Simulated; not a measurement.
Crystal: NiPt.

```
Pt Ni
1.0
     2.70994    0.00000    0.00000
     0.00000    2.70994    0.00000
     0.00000    0.00000    3.57832
Pt Ni
1 1
Cartesian
  0.0000 0.0000 0.0000
  1.3550 1.3550 1.7892
```

The cell comes from a database or a generator and needn't be the stable form of this composition.

Base run:

* Program: an electronic-structure code
* Functional: PBEsol
* Potentials or basis: all-electron LAPW, scalar-relativistic
* Cutoff: 291 eV
* Density cutoff: 1165 eV
* Basis error allowed: 0.001 eV/atom
* k mesh: 10 × 10 × 8
* Occupations: fermi-dirac, width 0.05 eV
* Spin: collinear spin, ferromagnetic start
* Starting moments: [0.0, 1.0] μB

Its results: pressure -5.4 GPa; net moment 1.10 μB per cell; site moments Pt +0.37; Ni +0.76 μB.

Question: The run is repeated on the same cell with these changes: functional from PBEsol to LDA. What comes out?

Answer: Pressure -11.9 GPa; net moment 1.00 μB per cell; site moments Pt +0.33; Ni +0.69 μB.

LDA binds more tightly than PBEsol, so the same cell stands under less pressure.

Not every run made on this cell is shown here.

Wall-clock times with 2 atoms in the input: PBEsol single point, 59 s on 2 threads of Arm Neoverse V2; LDA band structure, 2.6 min on 2 threads of Intel Xeon at 2.5 GHz (Skylake/Cascade Lake). This isn't a like-for-like benchmark. The hosts were shared, so the times are rough. The program was a development build.
